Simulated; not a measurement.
# Bi2O3: a line through a two-coordinate scan

How does the energy of Bi₂O₃ (P-3m1, No. 164; 5 atoms in the cell) vary with shift of Bi1 along [0 0 1], at c/a of the conventional cell at fixed volume = 1.243?

Computed with an electronic-structure code (DFT PBE, scalar-relativistic, plane waves, PAW, unless a step's input says otherwise).

### Step 1. The system as given

The structure is trigonal, space group P-3m1 (No. 164). Conventional cell: a = 3.886 Å, b = 3.886 Å, c = 6.040 Å, α = 90.00°, β = 90.00°, γ = 120.00°. Around Bi (site symmetry 3m) lie 7 O at 2.33 to 2.69 Å. Around O (site symmetry 3m) lie 4 Bi at 2.33 to 2.37 Å. O (site symmetry -3m) has 6 Bi at 2.69 Å as nearest neighbours.

Coordinates:

```
CELL_PARAMETERS angstrom
3.88648 0.00000 0.00000
-1.94324 3.36579 0.00000
0.00000 0.00000 6.03995
ATOMIC_POSITIONS crystal
Bi 0.66667 0.33333 0.75522
Bi 0.33333 0.66667 0.24478
O 0.66667 0.33333 0.36867
O 0.33333 0.66667 0.63133
O 0.00000 0.00000 0.00000
```

It goes back to a database entry, which need not be the stable form.

This cell was relaxed beforehand with the same method: volume 15.80 Å³/atom, gap on the mesh 1.24 eV.

### Step 2. What is varied

Atoms count from 1 in the order of the input.

The energy is mapped over a free internal coordinate and the cell.

- shift of Bi1 along [0 0 1], its symmetry partners moved as symmetry demands (measured in the relaxed cell): 5 values from −0.28 to 0.28 Å
- c/a of the conventional cell at fixed volume: 5 values from 1.243 to 1.865

Nothing else is relaxed (all other coordinates fixed). Energies count from the relaxed crystal. Points are written as (first, second).

### Step 3. Grid point (−0.28 Å, 1.243)

Contents of input.yaml:

```yaml
crystal:
  lattice:
    - [4.1865540709, 0.0, 0.0]
    - [-2.0932770354, 3.6256621798, 0.0]
    - [0.0, 0.0, 5.2051426764]
  atoms:
    - { symbol: Bi, position: [0.6666666667, 0.3333333333, 0.7088636944] }
    - { symbol: Bi, position: [0.3333333333, 0.6666666667, 0.2911363056] }
    - { symbol: O, position: [0.6666666667, 0.3333333333, 0.3686653869] }
    - { symbol: O, position: [0.3333333333, 0.6666666667, 0.6313346131] }
    - { symbol: O, position: [0.0, 0.0, 0.0] }
basis:
  ecutwfc: 520.0
kpoints:
  mp_grid: { grid: [9, 9, 6] }
hamiltonian:
  xc: pbe
scf:
  occupations: { method: gaussian, width: 0.05 }
output:
  forces: true
  stress: true
  eigenvalues: true
```

Started as:

```
> dft run input.yaml --threads 1 --pin off --max-ram 2048MiB --backend cpu --events-out ev --progress --plain --runs-dir out
```

What it wrote, shortened:

```text
Warning: RAYON_NUM_THREADS=1 ignored (pool sized by the plan → 1); use --threads N
[...]
Pseudopotentials: kind: paw
Pseudopotential: Bi, paw, valence charge 15, recommended cutoff 420 eV (normal), Bi.paw
Pseudopotential: O, paw, valence charge 6, recommended cutoff 420 eV (normal), O.paw
Functional definition: PBE
[...]
Crystal: 5 atoms, lattice volume = 79.009 Å³
Basis set: ecut = 520 eV, 2149 PW (Γ), exchange–correlation on 64×64×80 points (8 copies of the dense FFT grid, shifted against one another)
Bands: 29, of which v1, the nominal top of the filled ones, is band 24 counted from 1 (23 counted from 0)
Symmetry: 12 space group operations
Space group: P-3m1 (ITA 164), of the structure as read, at distance tolerance 4.3e-5 Å
k-points: 62 of 486
[...]
SCF iter   1: F=—  HF=-26488.667345 eV  |F-HF|=—  |Δ(HF+E_count)|=         —  Δρ=6.90e-3  dr2=2.02e-2  ethr=1.77e-3  ⟨swp⟩=6.9  Hψ=8080  notcnv=0
[...]
SCF iter   8: F=-26488.669347 eV  HF=-26488.669347 eV  |F-HF|=2.72e-8  |Δ(HF+E_count)|=   6.93e-7  Δρ=8.85e-6  dr2=6.25e-8  ethr=2.08e-10  ⟨swp⟩=4.5  Hψ=9454  notcnv=0
[...]
SCF converged after 8 iterations
Free energy (F): -26488.669347 eV
[...]
E sigma→0 (E₀):  -26488.669347 eV
Fermi energy:    11.734353 eV
[...]
--- Forces (eV/Å), atoms counted from 1 ---
  atom   1  Bi     0.00000000     0.00000000    15.77733324
  atom   2  Bi    -0.00000000    -0.00000000   -15.77733324
  atom   3  O     -0.00000000    -0.00000000   -10.59677799
  atom   4  O      0.00000000     0.00000000    10.59677799
  atom   5  O      0.00000000     0.00000000     0.00000000
[...]
--- Stress (GPa, compression-positive) ---
        5.796908      -0.000000       0.000000
       -0.000000       5.796908       0.000000
        0.000000       0.000000      88.438757
  P = ⅓ Tr σ = 33.3442 GPa (333.442 kbar)
--- Band table (eV; the first three rows and the last of 62) ---
  k-point 0: bands = ["-13.6524", "-13.4101", "-12.1837", "-12.1837", "-12.1151", "-12.1151", "-11.9944", "-11.9944", "-11.8512", "-11.8512", "-9.5876", "-6.6434", "-4.5597", "0.1642", "2.9989", "4.7590", "4.7590", "5.3877", "6.8373", "6.8373", "8.4830", "9.7601", "9.7601", "10.6220", [...]
[...]
```

It took 8.9 s on 1 thread of Arm Neoverse V2, shared host; peak memory 0.42 GiB.

That is 982 meV/atom from the zero.

### Step 4. Grid point (−0.14 Å, 1.243)

input.yaml: that of step 3 with these lines changed.

```diff
@@ -6,4 +6,4 @@
   atoms:
-    - { symbol: Bi, position: [0.6666666667, 0.3333333333, 0.7088636944] }
-    - { symbol: Bi, position: [0.3333333333, 0.6666666667, 0.2911363056] }
+    - { symbol: Bi, position: [0.6666666667, 0.3333333333, 0.7320426793] }
+    - { symbol: Bi, position: [0.3333333333, 0.6666666667, 0.2679573207] }
     - { symbol: O, position: [0.6666666667, 0.3333333333, 0.3686653869] }
```

Started as:

```
> dft run input.yaml --threads 1 --pin off --max-ram 2048MiB --backend cpu --events-out ev --progress --plain --runs-dir out
```

What it wrote, shortened:

```text
Warning: RAYON_NUM_THREADS=1 ignored (pool sized by the plan → 1); use --threads N
[...]
Pseudopotentials: kind: paw
Pseudopotential: Bi, paw, valence charge 15, recommended cutoff 420 eV (normal), Bi.paw
Pseudopotential: O, paw, valence charge 6, recommended cutoff 420 eV (normal), O.paw
Functional definition: PBE
[...]
Crystal: 5 atoms, lattice volume = 79.009 Å³
Basis set: ecut = 520 eV, 2149 PW (Γ), exchange–correlation on 64×64×80 points (8 copies of the dense FFT grid, shifted against one another)
Bands: 29, of which v1, the nominal top of the filled ones, is band 24 counted from 1 (23 counted from 0)
Symmetry: 12 space group operations
Space group: P-3m1 (ITA 164), of the structure as read, at distance tolerance 4.3e-5 Å
k-points: 62 of 486
[...]
SCF iter   1: F=—  HF=-26491.464384 eV  |F-HF|=—  |Δ(HF+E_count)|=         —  Δρ=5.52e-3  dr2=1.68e-2  ethr=1.77e-3  ⟨swp⟩=6.7  Hψ=7896  notcnv=0
[...]
SCF converged after 8 iterations
Free energy (F): -26491.465020 eV
[...]
E sigma→0 (E₀):  -26491.465020 eV
Fermi energy:    11.545655 eV
[...]
--- Forces (eV/Å), atoms counted from 1 ---
  atom   1  Bi     0.00000000     0.00000000     7.94662496
  atom   2  Bi    -0.00000000    -0.00000000    -7.94662496
  atom   3  O     -0.00000000    -0.00000000    -5.11712051
  atom   4  O      0.00000000     0.00000000     5.11712051
  atom   5  O      0.00000000    -0.00000000     0.00000000
[...]
--- Stress (GPa, compression-positive) ---
       -0.644705      -0.000000       0.000000
       -0.000000      -0.644705       0.000000
        0.000000       0.000000      48.405834
  P = ⅓ Tr σ = 15.7055 GPa (157.055 kbar)
--- Band table (eV; the first three rows and the last of 62) ---
  k-point 0: bands = ["-12.7879", "-12.5403", "-12.0185", "-12.0185", "-12.0057", "-12.0057", "-11.9452", "-11.9452", "-11.8120", "-11.8120", "-9.1342", "-6.4532", "-4.9479", "0.3834", "2.8813", "5.3789", "5.5283", "5.5283", "7.5111", "7.5111", "8.4561", "9.2945", "9.2945", "10.3639", [...]
[...]
```

It took 8.4 s on 1 thread of Arm Neoverse V2, shared host; peak memory 0.42 GiB.

Energy on the map's scale: 422 meV/atom.

### Step 5. Point (0.00 Å, 1.243)

input.yaml: that of step 4 with these lines changed.

```diff
@@ -6,4 +6,4 @@
   atoms:
-    - { symbol: Bi, position: [0.6666666667, 0.3333333333, 0.7320426793] }
-    - { symbol: Bi, position: [0.3333333333, 0.6666666667, 0.2679573207] }
+    - { symbol: Bi, position: [0.6666666667, 0.3333333333, 0.7552216642] }
+    - { symbol: Bi, position: [0.3333333333, 0.6666666667, 0.2447783358] }
     - { symbol: O, position: [0.6666666667, 0.3333333333, 0.3686653869] }
```

Started as:

```
> dft run input.yaml --threads 1 --pin off --max-ram 2048MiB --backend cpu --events-out ev --progress --plain --runs-dir out
```

What it wrote, shortened:

```text
Warning: RAYON_NUM_THREADS=1 ignored (pool sized by the plan → 1); use --threads N
[...]
Pseudopotentials: kind: paw
Pseudopotential: Bi, paw, valence charge 15, recommended cutoff 420 eV (normal), Bi.paw
Pseudopotential: O, paw, valence charge 6, recommended cutoff 420 eV (normal), O.paw
Functional definition: PBE
[...]
Crystal: 5 atoms, lattice volume = 79.009 Å³
Basis set: ecut = 520 eV, 2149 PW (Γ), exchange–correlation on 64×64×80 points (8 copies of the dense FFT grid, shifted against one another)
Bands: 29, of which v1, the nominal top of the filled ones, is band 24 counted from 1 (23 counted from 0)
Symmetry: 12 space group operations
Space group: P-3m1 (ITA 164), of the structure as read, at distance tolerance 4.3e-5 Å
k-points: 62 of 486
[...]
SCF iter   1: F=—  HF=-26492.713070 eV  |F-HF|=—  |Δ(HF+E_count)|=         —  Δρ=4.50e-3  dr2=1.45e-2  ethr=1.77e-3  ⟨swp⟩=6.9  Hψ=7951  notcnv=0
[...]
SCF converged after 8 iterations
Free energy (F): -26492.712373 eV
[...]
E sigma→0 (E₀):  -26492.712373 eV
Fermi energy:    11.259549 eV
[...]
--- Forces (eV/Å), atoms counted from 1 ---
  atom   1  Bi     0.00000000    -0.00000000     2.72827350
  atom   2  Bi    -0.00000000     0.00000000    -2.72827350
  atom   3  O     -0.00000000    -0.00000000    -2.31731910
  atom   4  O      0.00000000     0.00000000     2.31731910
  atom   5  O     -0.00000000    -0.00000000     0.00000000
[...]
--- Stress (GPa, compression-positive) ---
       -4.811330      -0.000000       0.000000
       -0.000000      -4.811330       0.000000
        0.000000       0.000000      23.303498
  P = ⅓ Tr σ = 4.5603 GPa (45.603 kbar)
--- Band table (eV; the first three rows and the last of 62) ---
  k-point 0: bands = ["-12.3911", "-12.1930", "-12.0212", "-12.0212", "-12.0191", "-12.0191", "-11.9988", "-11.9988", "-11.8769", "-11.8769", "-8.5584", "-6.1628", "-5.3920", "0.6416", "2.4647", "5.6156", "6.1904", "6.1904", "8.0371", "8.0371", "8.4516", "8.7969", "8.7969", "10.0526", [...]
[...]
```

It took 8.5 s on 1 thread of Arm Neoverse V2, shared host; peak memory 0.42 GiB.

That is 173 meV/atom from the zero.

### Step 6. The same system, input altered

input.yaml: that of step 5 with these lines changed.

```diff
@@ -12,3 +12,3 @@
 basis:
-  ecutwfc: 520.0
+  ecutwfc: "20 eV"
 kpoints:
@@ -19,5 +19,6 @@
   occupations: { method: gaussian, width: 0.05 }
+  max_iter: 75
 output:
   forces: true
+  eigenvalues: true
   stress: true
-  eigenvalues: true
```

Started as:

```
> dft run input.yaml --threads 1 --pin off --max-ram 2048MiB --backend cpu --events-out ev --progress --plain --runs-dir out
```

What it wrote:

```text
Error: inconsistent input (basis.ecutwfc, kpoints): the smallest per-k basis holds n_pw = 12 plane waves (k-point 25, counted from 0 among those solved) but the deck needs at least 25 band(s) per channel, and no run solves more bands than the smallest per-k basis has plane waves; raise basis.ecutwfc until the smallest per-k basis, which caps the automatic band count, holds at least 25 plane waves
```

Wall time 0.05 s (1 thread of Arm Neoverse V2, shared host); peak memory 0.073 GiB.

### Step 7. Reading the log

The run ended at the input check. It says: «inconsistent input (basis.ecutwfc, kpoints): the smallest per-k basis holds n_pw = 12 plane waves (k-point 25, counted from 0 among those solved) but the deck needs at least 25 band(s) per channel ...»

The suspect setting: basis.ecutwfc is 20 eV. The basis cutoff is far too low: the plane waves can't represent the orbitals near the cores. At this value the smallest basis holds 12 plane waves, fewer than the 25 bands to be solved.

What to do: set basis.ecutwfc to 520.0.

### Step 8. The run at (0.14 Å, 1.243)

input.yaml: that of step 5 with these lines changed.

```diff
@@ -6,4 +6,4 @@
   atoms:
-    - { symbol: Bi, position: [0.6666666667, 0.3333333333, 0.7552216642] }
-    - { symbol: Bi, position: [0.3333333333, 0.6666666667, 0.2447783358] }
+    - { symbol: Bi, position: [0.6666666667, 0.3333333333, 0.7784006491] }
+    - { symbol: Bi, position: [0.3333333333, 0.6666666667, 0.2215993509] }
     - { symbol: O, position: [0.6666666667, 0.3333333333, 0.3686653869] }
```

Started as:

```
> dft run input.yaml --threads 1 --pin off --max-ram 2048MiB --backend cpu --events-out ev --progress --plain --runs-dir out
```

What it wrote, shortened:

```text
Warning: RAYON_NUM_THREADS=1 ignored (pool sized by the plan → 1); use --threads N
[...]
Pseudopotentials: kind: paw
Pseudopotential: Bi, paw, valence charge 15, recommended cutoff 420 eV (normal), Bi.paw
Pseudopotential: O, paw, valence charge 6, recommended cutoff 420 eV (normal), O.paw
Functional definition: PBE
[...]
Crystal: 5 atoms, lattice volume = 79.009 Å³
Basis set: ecut = 520 eV, 2149 PW (Γ), exchange–correlation on 64×64×80 points (8 copies of the dense FFT grid, shifted against one another)
Bands: 29, of which v1, the nominal top of the filled ones, is band 24 counted from 1 (23 counted from 0)
Symmetry: 12 space group operations
Space group: P-3m1 (ITA 164), of the structure as read, at distance tolerance 4.3e-5 Å
k-points: 62 of 486
[...]
SCF iter   1: F=—  HF=-26492.913920 eV  |F-HF|=—  |Δ(HF+E_count)|=         —  Δρ=4.03e-3  dr2=1.53e-2  ethr=1.77e-3  ⟨swp⟩=7.0  Hψ=8437  notcnv=0
[...]
SCF converged after 8 iterations
Free energy (F): -26492.911472 eV
[...]
E sigma→0 (E₀):  -26492.911472 eV
Fermi energy:    10.936406 eV
[...]
--- Forces (eV/Å), atoms counted from 1 ---
  atom   1  Bi     0.00000000    -0.00000000    -0.86331935
  atom   2  Bi     0.00000000     0.00000000     0.86331935
  atom   3  O     -0.00000000    -0.00000000    -1.10811915
  atom   4  O      0.00000000     0.00000000     1.10811915
  atom   5  O     -0.00000000    -0.00000000     0.00000000
[...]
--- Stress (GPa, compression-positive) ---
       -6.559705       0.000000      -0.000000
        0.000000      -6.559705      -0.000000
       -0.000000      -0.000000       7.927921
  P = ⅓ Tr σ = -1.7305 GPa (-17.305 kbar)
--- Band table (eV; the first three rows and the last of 62) ---
  k-point 0: bands = ["-12.3151", "-12.1899", "-12.1899", "-12.1555", "-12.1387", "-12.1387", "-12.0902", "-12.0902", "-12.0108", "-12.0108", "-8.0490", "-5.8606", "-5.8243", "0.9189", "1.8572", "5.9789", "6.7189", "6.7189", "8.0267", "8.0267", "8.4389", "8.6853", "8.6853", "9.7070", [...]
[...]
```

It took 8.8 s on 1 thread of Arm Neoverse V2, shared host; peak memory 0.42 GiB.

On the map this point reads 133 meV/atom.

### Step 9. Point (0.28 Å, 1.243)

input.yaml: that of step 8 with these lines changed.

```diff
@@ -6,4 +6,4 @@
   atoms:
-    - { symbol: Bi, position: [0.6666666667, 0.3333333333, 0.7784006491] }
-    - { symbol: Bi, position: [0.3333333333, 0.6666666667, 0.2215993509] }
+    - { symbol: Bi, position: [0.6666666667, 0.3333333333, 0.801579634] }
+    - { symbol: Bi, position: [0.3333333333, 0.6666666667, 0.198420366] }
     - { symbol: O, position: [0.6666666667, 0.3333333333, 0.3686653869] }
```

Started as:

```
> dft run input.yaml --threads 1 --pin off --max-ram 2048MiB --backend cpu --events-out ev --progress --plain --runs-dir out
```

What it wrote, shortened:

```text
Warning: RAYON_NUM_THREADS=1 ignored (pool sized by the plan → 1); use --threads N
[...]
Pseudopotentials: kind: paw
Pseudopotential: Bi, paw, valence charge 15, recommended cutoff 420 eV (normal), Bi.paw
Pseudopotential: O, paw, valence charge 6, recommended cutoff 420 eV (normal), O.paw
Functional definition: PBE
[...]
Crystal: 5 atoms, lattice volume = 79.009 Å³
Basis set: ecut = 520 eV, 2149 PW (Γ), exchange–correlation on 64×64×80 points (8 copies of the dense FFT grid, shifted against one another)
Bands: 29, of which v1, the nominal top of the filled ones, is band 24 counted from 1 (23 counted from 0)
Symmetry: 12 space group operations
Space group: P-3m1 (ITA 164), of the structure as read, at distance tolerance 4.3e-5 Å
k-points: 62 of 486
[...]
SCF iter   1: F=—  HF=-26492.383765 eV  |F-HF|=—  |Δ(HF+E_count)|=         —  Δρ=4.15e-3  dr2=1.72e-2  ethr=1.77e-3  ⟨swp⟩=6.9  Hψ=8386  notcnv=0
[...]
SCF converged after 8 iterations
Free energy (F): -26492.380579 eV
[...]
E sigma→0 (E₀):  -26492.380579 eV
Fermi energy:    10.653566 eV
[...]
--- Forces (eV/Å), atoms counted from 1 ---
  atom   1  Bi    -0.00000000    -0.00000000    -3.39263806
  atom   2  Bi     0.00000000     0.00000000     3.39263806
  atom   3  O     -0.00000000    -0.00000000    -0.84117463
  atom   4  O      0.00000000     0.00000000     0.84117463
  atom   5  O      0.00000000     0.00000000     0.00000000
[...]
--- Stress (GPa, compression-positive) ---
       -5.722883      -0.000000      -0.000000
       -0.000000      -5.722883      -0.000000
       -0.000000      -0.000000      -0.973027
  P = ⅓ Tr σ = -4.1396 GPa (-41.396 kbar)
--- Band table (eV; the first three rows and the last of 62) ---
  k-point 0: bands = ["-12.4511", "-12.4511", "-12.4327", "-12.3437", "-12.3437", "-12.2672", "-12.2455", "-12.2455", "-12.1770", "-12.1770", "-7.7897", "-6.1371", "-5.6125", "1.1541", "1.2097", "6.3750", "7.0996", "7.0996", "7.5034", "7.5034", "8.3917", "8.9716", "8.9716", "9.3475", [...]
[...]
```

It took 9.1 s on 1 thread of Arm Neoverse V2, shared host; peak memory 0.43 GiB.

That is 239 meV/atom from the zero.

### Step 10. Results

| shift of Bi1 along [0 0 1], its symmetry partners moved as symmetry demands (measured in the relaxed cell) (Å) | step | energy (meV/atom) | slope (meV/atom per Å) | pressure (GPa) | band gap on the k-mesh (eV) | largest force on an atom (eV/Å) |
| --- | --- | --- | --- | --- | --- | --- |
| −0.28 | 3 | 982 | −5439 | 33.3 | 1.00 | 15.8 |
| −0.14 | 4 | 422 | −2739 | 15.7 | 1.14 | 7.9 |
| 0.00 | 5 | 173 | −940 | 4.6 | 1.18 | 2.7 |
| 0.14 | 8 | 133 | 298 | −1.7 | 1.10 | 1.1 |
| 0.28 | 9 | 239 | 1169 | −4.1 | 0.92 | 3.4 |

Energies count from the relaxed crystal. Slopes come from the forces and the stress, not from differences of energies.

```csv
run,outcome
"step 6, run with ecutwfc 20 eV (against step 5)",refused
```

What this shows: The lowest point of the line is at 0.14 Å, 133 meV/atom from the zero. A fit to energies and slopes at the lowest point and its two neighbours puts the minimum at 0.102 Å, with a curvature of about 8100 meV/atom per Å². The highest point, at −0.28 Å, lies 848 meV/atom above the lowest. This is one cut through a surface in two coordinates; the map's lowest point lies off it. A rigid map gives upper bounds: relaxing the other coordinates can only lower a point. Spin-orbit coupling is left out, which matters for the bands of Bi. Where forces pass 15 eV/Å atoms stand far too close, the PAW spheres overlap strongly and those numbers are rough.
